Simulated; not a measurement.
## Calculated 119Sn Mössbauer parameters for Li2SnH6O6

Cell: a computed structure from the Materials Project (it need not be an observed phase).

```cif
data_Li2SnH6O6
_symmetry_space_group_name_H-M 'P2_1/c'
_symmetry_Int_Tables_number 14
_cell_length_a 5.2310
_cell_length_b 5.6332
_cell_length_c 10.0886
_cell_angle_alpha 90.000
_cell_angle_beta 114.103
_cell_angle_gamma 90.000
loop_
_atom_site_label
_atom_site_type_symbol
_atom_site_symmetry_multiplicity
_atom_site_Wyckoff_symbol
_atom_site_fract_x
_atom_site_fract_y
_atom_site_fract_z
Li Li 4 e 0.0636 0.7305 0.6581
Sn Sn 2 b 0.5000 0.0000 0.0000
H7 H 4 e 0.0033 0.8225 0.8794
H11 H 4 e 0.3331 0.4207 0.0626
H15 H 4 e 0.5584 0.7530 0.2309
O19 O 4 e 0.1140 0.9064 0.8342
O23 O 4 e 0.2561 0.2584 0.0488
O27 O 4 e 0.4139 0.7544 0.1308
```

One atom of each set is listed.

The numbers come from a DFT calculation (r2SCAN, plane waves and PAW, scalar-relativistic, 500 eV cutoff, Γ-centred 4×4×3 k-points, Fermi–Dirac smearing 0.02 eV).

Isomer shifts (against SnO₂) follow from the electron density at the nucleus, δ = α(ρ − ρ₀), with α = 0.093 mm s⁻¹ a₀³ and ρ₀ = 183072.84 a₀⁻³ from a line fitted to 8 measured compounds at this level of theory (rms miss 0.14 mm/s). ΔE_Q = ½eQV_zz(1 + η²/3)^½ with Q = -0.132 b for the 23.9 keV state.

Task: Give the isomer shift and quadrupole splitting of each Sn site.

Result: 

```tsv
site	atoms	first shell	ρ − ρ₀ (a₀⁻³)	δ (mm/s)	ΔE_Q (mm/s)	η
Sn	2	6 O at 2.08–2.12 Å	1.1	0.10	-0.33	0.27
```

The shift of Sn is typical of Sn(IV) in an ionic setting.

At this cell the r2SCAN pressure is -5 GPa, so with r2SCAN the cell would shrink if it were relaxed. The entry's cell may itself be off. The largest force is 0.5 eV/Å, so the atoms aren't at the calculated equilibrium and relaxing them would move these values. Without spin–orbit coupling (the program notes it for Sn) the gradients can shift by some per cent, and by up to a factor of two, as the program warns. With these PAW files V_zz is typically within 2 to 3 % of all-electron values, but misses above 10 % occur on Sn.

The run took 2.1 min of wall time (2.1 min of CPU time) and 1.3 GiB at its peak, on 1 thread of Arm Neoverse V1 (aarch64; 8 cores open to the job, memory cap 2.5 GiB, no GPU), a shared host with a load of 0.8 a core.
